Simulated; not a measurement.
¹¹⁹Sn Mössbauer parameters in Ta2Sn2O7

Cell: a structure deposited in the COD whose atoms were relaxed with r2SCAN, the cell held.

```cif
data_Ta2Sn2O7
_symmetry_space_group_name_H-M 'Fd-3m:1'
_symmetry_Int_Tables_number 227
_cell_length_a 10.4700
_cell_length_b 10.4700
_cell_length_c 10.4700
_cell_angle_alpha 90.000
_cell_angle_beta 90.000
_cell_angle_gamma 90.000
loop_
_atom_site_label
_atom_site_type_symbol
_atom_site_symmetry_multiplicity
_atom_site_Wyckoff_symbol
_atom_site_fract_x
_atom_site_fract_y
_atom_site_fract_z
Ta Ta 16 d 0.1250 0.1250 0.6250
Sn Sn 16 c 0.6250 0.6250 0.1250
O9 O 8 a 0.5000 0.5000 0.0000
O11 O 48 f 0.1902 0.5000 0.0000
```

One atom of each set is listed; the run and its k-mesh use a cell of 22 atoms with edges of 7.40, 7.40, 7.40 Å.

The numbers come from a DFT calculation (r2SCAN, plane waves and PAW, scalar-relativistic, 500 eV cutoff, Γ-centred 4×4×4 k-points, Fermi–Dirac smearing 0.01 eV).

Isomer shifts (against SnO₂) follow from the electron density at the nucleus, δ = α(ρ − ρ₀), with α = 0.093 mm s⁻¹ a₀³ and ρ₀ = 183072.84 a₀⁻³ from a line fitted to 8 measured compounds at this level of theory (rms miss 0.14 mm/s). ΔE_Q = ½eQV_zz(1 + η²/3)^½ with Q = -0.132 b for the 23.9 keV state.

Question: What would the ¹¹⁹Sn spectrum's parameters be?

Answer: 

```tsv
site	atoms	first shell	ρ − ρ₀ (a₀⁻³)	δ (mm/s)	ΔE_Q (mm/s)	η
Sn	4	8 O at 2.27–2.68 Å	46.7	4.34	2.08	0.00
```



At this cell the r2SCAN pressure is 8 GPa, so with r2SCAN the cell would grow if it were relaxed. Without spin–orbit coupling (the program notes it for Sn) the gradients can shift by some per cent, and by up to a factor of two, as the program warns. With these PAW files V_zz is typically within 2 to 3 % of all-electron values, but misses above 10 % occur on Sn. Shifts outside the range of the fitted compounds (-0.5 to 3.2 mm/s for Sn) are extrapolations.

The relaxation (4 steps) took 92 s of wall time (5.8 min of CPU time) and 2 GiB at its peak, on 4 threads of Arm Neoverse N1 (aarch64; 36 cores open to the job, memory cap 8.0 GiB, no GPU), a shared host with a load of 0.9 a core.
